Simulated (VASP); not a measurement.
A run of VASP 6.6.1:

The input run.py:

```python
from ase.calculators.vasp import Vasp
from ase.eos import EquationOfState
from ase.io import Trajectory
from ase.io import read
from ase.units import GPa

atoms = read('NbRh.cif')
calc = Vasp(
    directory='calc',
    xc='lda',
    pp='LDA',
    setups='minimal',
    prec='Accurate',
    encut=500,
    ediff=1e-07,
    ismear=-5,
    sigma=0.2,
    lreal=False,
    lasph=True,
    nelm=60,
    algo='Normal',
    isif=2,
    lwave=False,
    lcharg=False,
    amix=0.05,
    kpts=[9, 9, 7],
    gamma=False,
)
atoms.calc = calc
cell = atoms.cell.copy()
volumes, energies = [], []
traj = Trajectory('eos.traj', 'w')
for x in [0.94, 0.96, 0.98, 1.0, 1.02, 1.04, 1.06]:
    atoms.set_cell(cell * x ** (1 / 3), scale_atoms=True)
    volumes.append(atoms.get_volume())
    energies.append(atoms.get_potential_energy())
    traj.write(atoms)
    print(f'{x:5.2f} {volumes[-1]:12.5f} {energies[-1]:14.6f}')

v0, e0, B = EquationOfState(volumes, energies, eos='vinet').fit()
print(f'V0 = {v0:.4f} A^3, E0 = {e0:.6f} eV, B = {B / GPa:.2f} GPa')
```

The input NbRh.cif:

```cif
data_NbRh
_cell_length_a 2.84200000
_cell_length_b 2.84200000
_cell_length_c 3.80900000
_cell_angle_alpha 90.00000000
_cell_angle_beta 90.00000000
_cell_angle_gamma 90.00000000
_space_group_name_H-M_alt 'P1'
_space_group_name_Hall 'P 1'
_space_group_IT_number 1
loop_
_space_group_symop_operation_xyz
'x,y,z'
loop_
_atom_site_label
_atom_site_type_symbol
_atom_site_symmetry_multiplicity
_atom_site_Wyckoff_symbol
_atom_site_fract_x
_atom_site_fract_y
_atom_site_fract_z
_atom_site_occupancy
Rh1 Rh 1 a 0.5000000000 0.5000000000 0.5000000000 1
Nb1 Nb 1 a 0.0000000000 0.0000000000 0.0000000000 1
```

Potentials or basis: VASP PAW LDA potentials, release 64 (Rh, Nb_pv).

The run is started by

```console
$ python run.py
```

Hardware: 1 thread of AMD EPYC 9R45 96-Core Processor (Zen 5), with other jobs on the host.

Estimate the wall time of this run.

Run time: 2.2 min on 1 thread of AMD EPYC 9R45 96-Core Processor (Zen 5), on a shared host, peak memory 0.13 GiB. Counts: scf iterations 24, k points 60.
